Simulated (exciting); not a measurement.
Here is an exciting sodium calculation.

The input input.xml:

```xml
<input>
  <title>TiSi</title>
  <structure speciespath="./" tshift="false">
    <crystal scale="1">
      <basevect>0.000000000000 3.414162520183 -4.043033138840</basevect>
      <basevect>0.000000000000 3.414162520183 4.043033138840</basevect>
      <basevect>7.178973171421 0.000000000000 0.000000000000</basevect>
    </crystal>
    <species speciesfile="Ti.xml" rmt="2">
      <atom coord="0.955164000000 0.044836000000 0.000000000000"/>
    </species>
    <species speciesfile="Si.xml" rmt="2">
      <atom coord="0.443336000000 0.556664000000 0.500000000000"/>
    </species>
  </structure>
  <groundstate do="fromscratch" ngridk="10 10 7" rgkmax="9" gmaxvr="14" lmaxapw="10" lmaxmat="10" lmaxvr="8" xctype="GGA_PBE" stype="Gaussian" swidth="0.00073499" nempty="14" ValenceRelativity="iora*" epsengy="1e-05" epspot="1e-05" maxscl="60" tforce="true" outputlevel="low"/>
</input>
```

Potentials or basis: all-electron LAPW+lo, shipped species files, valence relativity iora*.

The run is started by

```console
$ OMP_NUM_THREADS=1 exciting_smp
```

Question: Estimate the largest force.

Answer: 0.046 eV/Å.

Question: What does it give for the band gap on the k mesh?

Answer: None (metal or under the smearing width).

Forces in eV/Å, atoms in the order of the input:
```
Ti   0.000  0.000  0.046
Si   0.000  0.000 -0.046
```

The PBE single point behind this (2 atoms in its input) took 7.4 min (wall time) on one thread of Arm Neoverse V1. The host was shared with other jobs, which can slow a run.
